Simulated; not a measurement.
A relaxation computed with an electronic-structure code, from input to last step.

```yaml
crystal:
  lattice:
    - [4.5727342599, -1.6632846542, 0.0154119194]
    - [4.5727342599, 1.6632846542, 0.0154119194]
    - [-3.8079483548, 0.0, 6.7667544904]
  atoms:
    - { symbol: Mo, position: [0.346858234, 0.346858234, 0.298803226] }
    - { symbol: Mo, position: [0.653141766, 0.653141766, 0.701196774] }
    - { symbol: As, position: [0.6464633398, 0.6464633398, 0.0325130085] }
    - { symbol: As, position: [0.3535366602, 0.3535366602, 0.9674869915] }
    - { symbol: As, position: [0.9026197063, 0.9026197063, 0.6063561991] }
    - { symbol: As, position: [0.0973802937, 0.0973802937, 0.3936438009] }
basis:
  ecutwfc: 420
kpoints:
  mp_grid: { grid: [12, 12, 6] }
hamiltonian:
  xc: pbe
  dispersion: d3bj
scf:
  occupations: { method: gaussian, width: 0.1 }
output:
  forces: true
  stress: true
  eigenvalues: true
relax:
  adjacent_minimum: "off"
  f_tol: 0.005
  max_steps: 50
  cell: { stress_tol: 0.05 }
```

```bash
dft run input.yaml --threads 2 --pin off --max-ram 5120MiB --backend cpu --events-out ev --progress --plain --runs-dir out
```

Level of theory: DFT PBE+D3(BJ), scalar-relativistic, plane waves, PAW.

Of 7 frames 7 are shown, positions in Å and forces in eV/Å; the SCF threshold varies from step to step. Steps run on the plane waves of an earlier cell, with a Pulay correction in the pressure. The basis is chosen afresh for the last frame, the zero of the energies, and at times for earlier ones too; energy and pressure step there, also at an unchanged geometry. The mark taken_back stands on steps that the optimiser undid.

```xyz
6
Lattice="4.5727 -1.6633 0.0154 4.5727 1.6633 0.0154 -3.8079 0.0000 6.7668" Properties=species:S:1:pos:R:3:forces:R:3 pbc="T T T" step=1 free_energy_over_end_meV_per_atom=11.49 pressure_GPa=-5.40
Mo    2.0344    0.0000    2.0326   -0.0049    0.0000   -0.0040
Mo    3.3032    0.0000    4.7650    0.0049    0.0000    0.0040
As    5.7884    0.0000    0.2399   -0.0187    0.0000    0.0009
As   -0.4509    0.0000    6.5576    0.0187    0.0000   -0.0009
As    5.9459    0.0000    4.1309   -0.0063    0.0000    0.0018
As   -0.6084    0.0000    2.6667    0.0063    0.0000   -0.0018
6
Lattice="4.5202 -1.5954 0.0370 4.5202 1.5954 0.0370 -3.7316 0.0000 6.5477" Properties=species:S:1:pos:R:3:forces:R:3 pbc="T T T" step=2 free_energy_over_end_meV_per_atom=22.51 pressure_GPa=6.95 taken_back
Mo    2.0250    0.0000    2.0106   -0.0531    0.0000   -0.5047
Mo    3.2838    0.0000    4.6110    0.0531    0.0000    0.5047
As    5.7116    0.0000    0.2567   -0.0559    0.0000    0.0265
As   -0.4028    0.0000    6.3649    0.0559    0.0000   -0.0265
As    5.8577    0.0000    4.0824    0.1664    0.0000   -0.1497
As   -0.5489    0.0000    2.5391   -0.1664    0.0000    0.1497
6
Lattice="4.5279 -1.6401 0.0218 4.5279 1.6401 0.0218 -3.7609 0.0000 6.6880" Properties=species:S:1:pos:R:3:forces:R:3 pbc="T T T" step=3 free_energy_over_end_meV_per_atom=0.17 pressure_GPa=-0.58
Mo    2.0160    0.0000    2.0183   -0.0196    0.0000   -0.0743
Mo    3.2790    0.0000    4.7133    0.0196    0.0000    0.0743
As    5.7276    0.0000    0.2446   -0.0540    0.0000   -0.0062
As   -0.4326    0.0000    6.4871    0.0540    0.0000    0.0062
As    5.8827    0.0000    4.1053   -0.0071    0.0000    0.0007
As   -0.5877    0.0000    2.6264    0.0071    0.0000   -0.0007
6
Lattice="4.5202 -1.6367 0.0186 4.5202 1.6367 0.0186 -3.7592 0.0000 6.6878" Properties=species:S:1:pos:R:3:forces:R:3 pbc="T T T" step=4 free_energy_over_end_meV_per_atom=-0.10 pressure_GPa=0.04
Mo    2.0095    0.0000    2.0129   -0.0105    0.0000   -0.0274
Mo    3.2717    0.0000    4.7121    0.0105    0.0000    0.0274
As    5.7153    0.0000    0.2378   -0.0295    0.0000   -0.0037
As   -0.4341    0.0000    6.4871    0.0295    0.0000    0.0037
As    5.8690    0.0000    4.0991   -0.0017    0.0000    0.0034
As   -0.5878    0.0000    2.6259    0.0017    0.0000   -0.0034
6
Lattice="4.5191 -1.6372 0.0129 4.5191 1.6372 0.0129 -3.7668 0.0000 6.6930" Properties=species:S:1:pos:R:3:forces:R:3 pbc="T T T" step=5 free_energy_over_end_meV_per_atom=-0.13 pressure_GPa=0.01
Mo    2.0038    0.0000    2.0084    0.0076    0.0000   -0.0049
Mo    3.2676    0.0000    4.7103   -0.0076    0.0000    0.0049
As    5.7122    0.0000    0.2284   -0.0029    0.0000   -0.0085
As   -0.4409    0.0000    6.4904    0.0029    0.0000    0.0085
As    5.8637    0.0000    4.0918   -0.0036    0.0000    0.0003
As   -0.5924    0.0000    2.6269    0.0036    0.0000   -0.0003
6
Lattice="4.5192 -1.6370 0.0142 4.5192 1.6370 0.0142 -3.7649 0.0000 6.6925" Properties=species:S:1:pos:R:3:forces:R:3 pbc="T T T" step=6 free_energy_over_end_meV_per_atom=-0.14 pressure_GPa=0.00
Mo    2.0052    0.0000    2.0090    0.0003    0.0000    0.0002
Mo    3.2683    0.0000    4.7119   -0.0003    0.0000   -0.0002
As    5.7122    0.0000    0.2300    0.0014    0.0000    0.0002
As   -0.4387    0.0000    6.4909   -0.0014    0.0000   -0.0002
As    5.8646    0.0000    4.0938    0.0004    0.0000   -0.0003
As   -0.5911    0.0000    2.6271   -0.0004    0.0000    0.0003
6
Lattice="4.5192 -1.6370 0.0142 4.5192 1.6370 0.0142 -3.7649 0.0000 6.6925" Properties=species:S:1:pos:R:3:forces:R:3 pbc="T T T" step=7 free_energy_over_end_meV_per_atom=0.00 pressure_GPa=0.00
Mo    2.0052    0.0000    2.0090    0.0002    0.0000    0.0001
Mo    3.2683    0.0000    4.7119   -0.0002    0.0000   -0.0001
As    5.7122    0.0000    0.2300    0.0013    0.0000    0.0002
As   -0.4387    0.0000    6.4909   -0.0013    0.0000   -0.0002
As    5.8646    0.0000    4.0938    0.0003    0.0000   -0.0003
As   -0.5911    0.0000    2.6271   -0.0003    0.0000    0.0003
```

Time: 3.5 min on 2 threads of Arm Neoverse V2 (shared host), peak memory 1.1 GiB.